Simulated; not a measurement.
**Property card for InHg**

All numbers below come from DFT PBE, scalar-relativistic, plane waves, PAW.

Plane waves to 420 eV, a k mesh through Γ of 15×15×15 on the computed 2-atom cell and Gaussian smearing (0.10 eV); no spin polarisation.

The structure is relaxed at this level of theory with its symmetry kept. Whether it is the stable form of this composition wasn't checked.

Symmetry: R-3m, No. 166, trigonal system. Conventional cell: a = 3.767 Å, b = 3.767 Å, c = 13.340 Å, α = 90.00°, β = 90.00°, γ = 120.00°. In (site symmetry -3m) is surrounded by 6 Hg at 3.11 Å. Hg (site symmetry -3m) has 6 In at 3.11 Å as nearest neighbours.

```
Volume per atom                                                                       : 184.4 bohr³
Formation energy from the elements' standard states (Br, Hg as crystals; uncorrected) : -0.014 eV/atom
Kohn–Sham band gap                                                                    : none (metal)
Density of states at the Fermi level                                                  : 0.89 states/eV per cell
Löwdin character within 0.5 eV of the Fermi level                                     : In 5p 68 %, In 5s 11 %, Hg 6s 9 %, unprojected 10 %
Bulk modulus                                                                          : 25.4 GPa
Its pressure derivative                                                               : 4.7
Bader charges (e)                                                                     : In (1 in the cell) 0.38, Hg (1 in the cell) -0.38
```

Spin-orbit coupling is left out, which matters for the bands of heavy elements.

Cost: 9 runs of about 14 core-minutes in all, on Arm Neoverse V1 (shared hosts).